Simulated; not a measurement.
## What moves the field gradients of K2H4Pt?

Cell of run 1: a Materials Project structure (computed, not necessarily an observed phase), atoms as given.

Space group P4_2/mnm (No. 136); a = 5.5779, c = 8.1116 Å.

| site | Wyckoff | site symmetry | x | y | z |
| --- | --- | --- | --- | --- | --- |
| K | 4d | -4.. | 0.5000 | 0.0000 | 0.2500 |
| H5 | 4f | m.2m | 0.2092 | 0.2092 | 0.0000 |
| H7 | 4e | 2.mm | 0.0000 | 0.0000 | 0.2033 |
| Pt | 2a | m.mm | 0.0000 | 0.0000 | 0.0000 |

One atom of each set is listed.

All runs are DFT with the program (plane waves and PAW, scalar-relativistic unless spin–orbit coupling is named, Γ-centred meshes, Fermi–Dirac smearing where given) in this cell.

Run 1: PBE, atoms as given; 420 eV, 6×6×4 k-points, smearing 0.05 eV.
Run 2: r2SCAN, atoms as given; 500 eV, 6×6×4 k-points, smearing 0.05 eV.
Run 3: PBE with spin–orbit coupling, atoms as given; 420 eV, 6×6×4 k-points, smearing 0.05 eV.

Q: What does each run give, and what moves the gradients most?

A: 

```csv
run,K V_zz (η),H5 V_zz (η),Pt V_zz (η)
1,0.68 (0.00),1.21 (0.04),70.3 (0.01)
2,0.71 (0.00),1.20 (0.04),77.5 (0.00)
3,0.65 (0.00),1.21 (0.04),69.6 (0.00)
```

V_zz in 10²¹ V/m²; 3 of the 4 sets of like atoms are followed. Against run 1, the gradient tensors on these sites move by at most 7.26 in run 2 (Pt), 0.69 in run 3 (Pt). Taken one at a time, the functional (r2SCAN with its higher cutoff) moves the tensors on these sites by up to 7.26 (largest principal value of the change, on Pt), spin–orbit coupling by 0.69 (Pt).

With these PAW files V_zz is typically within 2 to 3 % of all-electron values, but misses above 10 % occur on Pt.

Timing: 3 timed runs behind this (inputs of 14 atoms) took 33 s to 5.1 min of wall time each, on one thread of Arm Neoverse V2. Launch command: `dft run input.yaml --threads 1 --pin off --max-ram 2560MiB --backend cpu --events-out ev --progress --plain --runs-dir out`. The hosts were shared with other jobs. The program was a development build.
